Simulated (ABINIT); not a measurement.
BaO:

```xyz
2
Lattice="0.0000 2.7500 2.7500 2.7500 0.0000 2.7500 2.7500 2.7500 0.0000" Properties=species:S:1:pos:R:3 pbc="T T T"
Ba    0.0000    0.0000    0.0000
O     2.7500    2.7500    2.7500
```

Program: ABINIT 10.8.3 (patched build). Alike in all runs: task single point; level PBE0; potentials or basis SPMS NC PBE v1.0; no spin polarisation; cell as given; k mesh 3 × 3 × 3; cutoff (eV) 952; smearing fermi-dirac 0.05 eV; the mesh is coarse, so values aren't converged.

**Question.** Order these runs on this cell by their band gap on the k mesh, lowest first.
A. share of exact exchange 0.05
B. share of exact exchange 0.5
C. share of exact exchange 0.25
D. share of exact exchange 0.15

**Answer.** A (3.06 eV), D (3.88 eV), C (4.71 eV), B (6.83 eV).

Caveats: all runs use coarse meshes; exact exchange is summed on a coarse mesh, which widens gaps by tenths of an eV; spin-orbit coupling is left out, which moves the levels of the heavy elements; an odd mesh through Γ misses points on the zone boundary, where band edges often lie.

Time and hardware: 4 timed runs behind this (PBE0 single point; inputs of 2 atoms) needed 3 to 9.9 min of wall time each, on 4 MPI ranks of Arm Neoverse N1. Launch command: `mpirun --bind-to none -np 4 abinit run.abi > log 2>&1`. The hosts were shared with other jobs.
